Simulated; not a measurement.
## Notes on YCuO2

```
Y O Cu
1.0
     3.50273    0.00000    0.00000
    -1.75136    3.03345    0.00000
     0.00000    0.00000   11.28709
Y O Cu
2 4 2
Direct
  0.00000 0.00000 0.00000
  0.00000 0.00000 0.50000
  0.33330 0.66670 0.09050
  0.66660 0.33330 0.59050
  0.33330 0.66670 0.40950
  0.66670 0.33340 0.90950
  0.33330 0.66670 0.25000
  0.66660 0.33330 0.75000
```

Single point with r2SCAN, no spin polarisation. Cutoff 500 eV, PAW datasets, 8×8×3 Γ-centred k mesh, fermi-dirac filling (width 0.1 eV).

(1) Are the atoms at rest?

(2) How is the charge shared?

(3) What does the stress say?

(4) Is there a gap, and of what kind?

(5) Describe some of the short contacts.

Origin: a database entry at a rescaled volume.

## Answers

(1) Nearly at rest: the largest force is 0.043 eV/Å.

(2) Bader charges in e: Y +2.23, Cu +0.54, O -1.38. In the mean Y gives up most and O takes most.

(3) The pressure is 2.7 GPa (compression positive), so with the atoms held at these fractions the cell would first expand.

(4) The gap is 2.97 eV, indirect (the least direct gap found is 3.02 eV). A semilocal functional usually gives too small a gap.

(5) O–Cu at 1.80 Å: least valence density 0.91 e/Å³ and ELF 0.24 there. Y–O at 2.27 Å: least valence density 0.43 e/Å³ and ELF 0.15 there. Both are smooth PAW fields, read partly inside the augmentation spheres.

Run time: the run behind this (8 atoms in its input) took 89 s of wall time on one thread (processor not recorded). The program was a development build.
